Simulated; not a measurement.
Runs of the program on CaF2 (Fluorite). It takes space group Fm-3m (No. 225, cubic). Conventional cell: a = 5.462 Å, b = 5.462 Å, c = 5.462 Å, α = 90.00°, β = 90.00°, γ = 90.00°. Around Ca (site symmetry m-3m) lie 8 F at 2.37 Å. Around F (site symmetry -43m) lie 4 Ca at 2.37 Å.

```csv
task,level,cell,smearing,gap on the mesh (eV),pressure (GPa),relaxed volume (Å³/atom)
relaxation of cell and atoms,RPBE+D3(BJ),relaxed,fermi-dirac 0.05 eV,(a),0.0,12.75
relaxation of cell and atoms,PBEsol+D4,relaxed,fermi-dirac 0.05 eV,7.30,0.0,13.16
single point,PBE,as given,gaussian 0.028 eV,7.30,2.2,-
relaxation of cell and atoms,PBE+D3(BJ),relaxed,fermi-dirac 0.05 eV,(c),0.0,13.63
relaxation of cell and atoms,PBE+D4,relaxed,fermi-dirac 0.05 eV,7.23,0.0,13.73
relaxation of cell and atoms,RPBE+D4,relaxed,fermi-dirac 0.05 eV,7.36,0.0,(d)
relaxation of cell and atoms,PBEsol+D3(BJ),relaxed,fermi-dirac 0.05 eV,(b),0.0,13.00
```

Alike in all rows: potentials or basis built-in PAW; no spin polarisation; k mesh 8 × 8 × 8; cutoff (eV) 420.

Task: Estimate the missing entries.

Result: (a) 8.03; (b) 7.37; (c) 7.28; (d) 14.23.

Caveats: the plane-wave basis is chosen anew once the cell has moved, so the energies of steps on either side of that aren't comparable (some runs); the PAW data sets come from PBE, with cores solved anew for the run's functional, which leaves a small shift of forces and pressure (some runs).

A k mesh can miss the band edges.

Wall-clock times with 3 atoms in the input: PBE single point, 0.6 s; PBE+D3(BJ) cell relaxation, 2.6 s; PBEsol+D3(BJ) cell relaxation, 3.5 s; PBEsol+D4 cell relaxation, 3.8 s; RPBE+D4 cell relaxation, 3.8 s; RPBE+D3(BJ) cell relaxation, 4 s; PBE+D4 cell relaxation, 4.1 s. They ran on 2 threads of Intel Xeon 6975P-C (Granite Rapids). The times give a sense of scale, and aren't a controlled comparison. The hosts were shared, so the times are rough. The program was a development build.
